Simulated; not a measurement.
Crystal: EuMg2Bi2.

```
Bi Eu Mg
1.0
     4.77160    0.00000    0.00000
    -2.38580    4.13233    0.00000
     0.00000    0.00000    7.83650
Bi Eu Mg
2 1 2
Direct
  0.33333 0.66667 0.75008
  0.66667 0.33333 0.24992
  0.00000 0.00000 0.00000
  0.33333 0.66667 0.37240
  0.66667 0.33333 0.62760
```

Base run:

```yaml
Program: an electronic-structure code
Functional: BLYP
Potentials_or_basis: built-in PAW
Cutoff: "420 eV (not typed: the program's choice for these potentials)"
k_mesh: 7 × 7 × 4
Occupations: fermi-dirac, width 0.05 eV
Spin: collinear spin, ferromagnetic start
Starting_moments: "[0.0, 0.0, 7.0, 0.0, 0.0] μB"
```

Its results: band gap on the k mesh none (metal or under the smearing width); pressure 2.9 GPa; net moment 7.00 μB per cell; site moments Bi -0.02; Eu +6.90; Mg -0.00 μB; largest force 0.043 eV/Å.

Question: The run is repeated on the same cell with these changes: functional from BLYP to revPBE. What comes out?

Answer: Band gap on the k mesh none (metal or under the smearing width); pressure 2.2 GPa; net moment 7.00 μB per cell; site moments Bi -0.02; Eu +6.89; Mg -0.01 μB; largest force 0.174 eV/Å.

Caveats: spin-orbit coupling is left out, which moves the levels of the heavy elements; without U or exact exchange the f levels are misplaced, which can close gaps and shift moments and volumes; the PAW data sets come from PBE, with cores solved anew for the run's functional, which leaves a small shift of forces and pressure.

Wall time of the runs with 5 atoms in the input: revPBE band structure, 30 s; BLYP band structure, 32 s. They ran on 2 threads of Intel Xeon 6975P-C (Granite Rapids). Launch command: `dft run input.yaml --threads 2 --pin off --max-ram 5632MiB --backend cpu --events-out ev --progress --plain --runs-dir out`. Each time covers all that its run computed. The hosts were shared, and the program was a development build.
